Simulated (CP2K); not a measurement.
Runs of CP2K 2026.2 on SnP. Symmetry: I4mm, No. 107, tetragonal system. Conventional cell: a = 3.841 Å, b = 3.841 Å, c = 6.070 Å, α = 90.00°, β = 90.00°, γ = 90.00°. Around Sn (site symmetry 4mm) lie 5 P at 2.61 to 2.75 Å. P (site symmetry 4mm) has 5 Sn at 2.61 to 2.75 Å as nearest neighbours. The cell comes from a database or a generator and needn't be the stable form of this composition.

```csv
task,level,potentials or basis,spin,cell,smearing,MAX_SCF,MIXING ALPHA,NBUFFER,NGRIDS,ADDED_MOS,gap on the mesh (eV),pressure (GPa),largest force (eV/Å)
single point,LDA,"GTH_POTENTIALS Sn GTH-PADE-q4, P GTH-PADE-q5; TZVP-MOLOPT-PBE-GTH basis",off,as given,gaussian 0.02 eV,100,0.4,8,5,[10],none,-3.4,(b)
electron localisation function,r2SCAN+rVV10,"POTENTIAL_UZH Sn GTH-SCAN-q4, P GTH-SCAN-q5; TZVP-MOLOPT-SCAN-GTH basis","collinear, random start",as given,gaussian 0.01 eV,150,0.2,10,5,"[10, 11]",-,-3.9,0.08
single point,PBE,"POTENTIAL_UZH Sn GTH-PBE-q4, P GTH-PBE-q5; TZVP-MOLOPT-PBE-GTH basis",off,the cell as VASP's run set it,gaussian 0.05 eV,100,0.4,8,4,[10],none,2.9,0.15
single point,RPBE+D3(BJ),"POTENTIAL_UZH Sn GTH-PBE-q4, P GTH-PBE-q5; TZVP-MOLOPT-PBE-GTH basis",off,the cell as VASP's run set it,gaussian 0.05 eV,100,0.4,8,4,[10],none,-13.1,(a)
single point,PBE,"POTENTIAL_UZH Sn GTH-PBE-q4, P GTH-PBE-q5; TZVP-MOLOPT-PBE-GTH basis",off,as given,gaussian 0.05 eV,100,0.4,8,4,[10],none,2.9,0.15
```

Alike in all rows: k mesh 10 × 10 × 10.

**Question.** Estimate the missing entries.

**Answer.** (a) 0.21; (b) 0.04.

Caveats: the basis of atomic orbitals isn't converged, which shifts pressures, moduli and gaps; the potentials were made for another functional, which shifts forces and pressure (some runs); pairwise dispersion overbinds metals, which lowers pressure and volume (some runs).

A k mesh can miss the band edges, and the runs leave out spin-orbit coupling on Sn.

A gap of «none» marks a metal or a gap under the smearing width.

Cost: 5 timed runs behind this (inputs of 2 atoms) took 29 s to 3.9 min of wall time each (median 32 s), on one thread of Arm Neoverse V1. For example: LDA single point, 29 s; RPBE+D3(BJ) single point, 31 s; PBE single point (2 runs), 32 to 33 s each. Launch command of the longest: `OMP_NUM_THREADS=1 cp2k.psmp -i snp_elf.inp -o snp_elf.out`. This isn't a like-for-like benchmark. The hosts were shared with other jobs, which can slow a run.
